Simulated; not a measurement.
A run of the program:

File input.yaml:

```yaml
crystal:
  lattice:
    - [2.819295626, 0.0, 0.0]
    - [-1.409647813, 2.4415816329, 0.0]
    - [0.0, 0.0, 26.8835143118]
  atoms:
    - { symbol: Pt, position: [0.3333333333, 0.6666666667, 0.2789813829] }
    - { symbol: Au, position: [0.6666666667, 0.3333333333, 0.3673888297] }
    - { symbol: Pt, position: [0.0, 0.0, 0.4557962766] }
    - { symbol: Au, position: [0.3333333333, 0.6666666667, 0.5442037234] }
    - { symbol: Pt, position: [0.6666666667, 0.3333333333, 0.6326111703] }
    - { symbol: Au, position: [0.0, 0.0, 0.7210186171] }
hamiltonian:
  xc: pbe
  pseudopotentials: { kind: paw }
kpoints:
  mp_grid: { grid: [11, 11, 1] }
scf:
  occupations: { method: fermi_dirac, width: 0.05 }
output:
  forces: true
  eigenvalues: true
  write_density: true
  write_potential: true
  elf: true
  volumetric_format: npy
efield:
  axis: 3
  dipole_correction: true
  ramp_width: 0.04
```

Potentials or basis: built-in PAW.

The run is started by

```console
$ dft run input.yaml --threads 4 --pin off --max-ram 11264MiB --backend cpu --events-out ev --progress --plain --runs-dir out
```

Hardware: 4 threads of Arm Neoverse V2, with other jobs on the host.

Task: How long does it take, and how much memory?

Result: It took 6.8 s on 4 threads of Arm Neoverse V2, with other jobs on the host, peak memory 0.63 GiB. Counts: scf iterations 10, plane waves 3665, k points 16, bands 67.
